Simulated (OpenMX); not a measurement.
Crystal: Ga2O3.

```
Ga O
1.0
     2.58793    1.46547    4.36517
    -2.35919    1.54186    4.21337
     0.18053   -3.38036    4.40910
Ga O
4 6
Direct
  0.32497 0.37031 0.35198
  0.14725 0.14440 0.13974
  0.64084 0.65814 0.63337
  0.84656 0.85934 0.85638
  0.55723 0.95958 0.24782
  0.24925 0.55421 0.94763
  0.95847 0.24755 0.54997
  0.44957 0.04090 0.75391
  0.74629 0.43623 0.08054
  0.07956 0.72935 0.43867
```

The cell isn't the ideal one: all atoms moved at random, sigma 0.05 Å a component, cell strained at random, sigma 0.1.

Base run:

```yaml
Program: OpenMX 3.8.5
Functional: PBE
Potentials_or_basis: OpenMX 2013 PBE set, Ga7.0-s3p2d2, O6.0-s2p2d1, grid cutoff 500 Ry
k_mesh: 7 × 7 × 7
Occupations: fermi-dirac, width 0.05 eV
Spin: no spin polarisation
```

Its results: band gap on the k mesh 1.45 eV, indirect (least direct gap 1.52 eV); pressure 3.1 GPa; largest force 5.121 eV/Å.

**Question.** The run is repeated on the same cell with these changes: potentials or basis from OpenMX 2013 PBE set, Ga7.0-s3p2d2, O6.0-s2p2d1, grid cutoff 500 Ry to OpenMX 2013 PBE set, Ga7.0-s2p2d1, O6.0-s2p2, grid cutoff 500 Ry. What comes out?

**Answer.** Band gap on the k mesh 1.22 eV, indirect (least direct gap 1.27 eV); pressure 6.3 GPa; largest force 5.786 eV/Å.

Caveats: the basis of atomic orbitals isn't converged, which shifts pressures, moduli and gaps; forces of over 1 eV/Å show positions far from the minimum, so gaps and moduli don't describe the material at rest.

Run times: of two timed runs behind this (PBE band structure; inputs of 10 atoms), the shorter took 4.9 min of wall time and the longer 12 min, on one thread of Arm Neoverse V1 or Arm Neoverse V2. Launch command: `openmx Ga2O3.dat -nt 1 > Ga2O3.std`. The hosts were shared, so the times are rough.
